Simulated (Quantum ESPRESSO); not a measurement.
RbHS, 3 atoms in the cell. Symmetry: Amm2, No. 38, orthorhombic system. Conventional cell: a = 3.322 Å, b = 6.176 Å, c = 6.269 Å, α = 90.00°, β = 90.00°, γ = 90.00°. Rb (site symmetry mm2) has 4 H at 2.94 to 3.33 Å and 2 Rb at 3.32 Å as nearest neighbours. S (site symmetry mm2) has 2 H at 1.68 Å as nearest neighbours. H (site symmetry mm2) has 2 S at 1.68 Å as nearest neighbours. The cell comes from a database or a generator and needn't be the stable form of this composition.

* Program: Quantum ESPRESSO 7.5
* Task: single point
* Functional: PBE
* Potentials or basis: SSSP 1.3 efficiency PBE
* Cutoff: 816 eV
* Density cutoff: 6531 eV
* k mesh: 8 × 6 × 6
* Occupations: fermi-dirac, width 0.05 eV
* Spin: no spin polarisation
* Mixing beta: 0.5
* Most SCF iterations: 120
* SCF threshold: 6e-10 Ry

Potentials or basis: SSSP 1.3 efficiency PBE.

Command:

```bash
$ OMP_NUM_THREADS=1 pw.x -in pw.in > pw.out
```

Hardware: 1 thread of Arm Neoverse V2, with other jobs on the host.

Task: How long does it take, and how much memory?

Result: Wall time 43 s on 1 thread of Arm Neoverse V2, with other jobs on the host, peak memory 0.35 GiB. Counts: scf iterations 9, k pools 1, bands 14, k points 65, g dense 77027.
